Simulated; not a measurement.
Geometry optimisation: input, command and trajectory.

```yaml
crystal:
  lattice:
    - [4.1007008959, 0.0, 0.0]
    - [0.0, 4.1007008959, 0.0]
    - [0.0, 0.0, 4.3339898218]
  atoms:
    - { symbol: Sr, position: [0.5, 0.5, 0.5] }
    - { symbol: Zr, position: [0.0, 0.0, 0.0] }
    - { symbol: O, position: [0.0, 0.5, 0.0] }
    - { symbol: O, position: [0.0, 0.0, 0.5] }
    - { symbol: O, position: [0.5, 0.0, 0.0] }
basis:
  ecutwfc: 500
kpoints:
  mp_grid: { grid: [6, 6, 6] }
hamiltonian:
  xc: r2scan
scf:
  occupations: { method: gaussian, width: 0.02 }
output:
  forces: true
  stress: true
  eigenvalues: true
relax:
  adjacent_minimum: "off"
  f_tol: 0.008
  max_steps: 40
  cell: { stress_tol: 0.015, fix: [c, angles] }
```

```bash
dft run input.yaml --threads 1 --pin off --max-ram 2560MiB --backend cpu --events-out ev --progress --plain --runs-dir out
```

Level of theory: DFT r2SCAN, scalar-relativistic, plane waves, PAW.

Of 4 frames 3 are shown, positions in Å and forces in eV/Å; the SCF threshold varies from step to step. Steps run on the plane waves of an earlier cell, with a Pulay correction in the pressure. The basis is chosen afresh for the last frame, the zero of the energies, and at times for earlier ones too; energy and pressure step there, also at an unchanged geometry.

```xyz
5
Lattice="4.1007 0.0000 0.0000 0.0000 4.1007 0.0000 0.0000 0.0000 4.3340" Properties=species:S:1:pos:R:3:forces:R:3 pbc="T T T" step=1 free_energy_over_end_meV_per_atom=0.46 pressure_GPa=-2.59
Sr    2.0503    2.0503    2.1670    0.0000    0.0000    0.0000
Zr    0.0000    0.0000    0.0000    0.0000    0.0000    0.0000
O     0.0000    2.0503    0.0000    0.0000    0.0000    0.0000
O     0.0000    0.0000    2.1670    0.0000    0.0000    0.0000
O     2.0503    0.0000    0.0000    0.0000    0.0000    0.0000
5
Lattice="4.1175 0.0000 0.0000 0.0000 4.1175 0.0000 0.0000 0.0000 4.3340" Properties=species:S:1:pos:R:3:forces:R:3 pbc="T T T" step=2 free_energy_over_end_meV_per_atom=0.07 pressure_GPa=-3.93
Sr    2.0587    2.0587    2.1670    0.0000    0.0000    0.0000
Zr    0.0000    0.0000    0.0000    0.0000    0.0000    0.0000
O     0.0000    2.0587    0.0000    0.0000    0.0000    0.0000
O     0.0000    0.0000    2.1670    0.0000    0.0000    0.0000
O     2.0587    0.0000    0.0000    0.0000    0.0000    0.0000
5
Lattice="4.1149 0.0000 0.0000 0.0000 4.1149 0.0000 0.0000 0.0000 4.3340" Properties=species:S:1:pos:R:3:forces:R:3 pbc="T T T" step=4 free_energy_over_end_meV_per_atom=0.00 pressure_GPa=-3.73
Sr    2.0574    2.0574    2.1670    0.0000    0.0000    0.0000
Zr    0.0000    0.0000    0.0000    0.0000    0.0000    0.0000
O     0.0000    2.0574    0.0000    0.0000    0.0000    0.0000
O     0.0000    0.0000    2.1670    0.0000    0.0000    0.0000
O     2.0574    0.0000    0.0000    0.0000    0.0000    0.0000
```

Time: 40 s on 1 thread of Intel(R) Xeon(R) Platinum 8259CL CPU @ 2.50GHz (Skylake/Cascade Lake), with other jobs on the host, peak memory 0.62 GiB.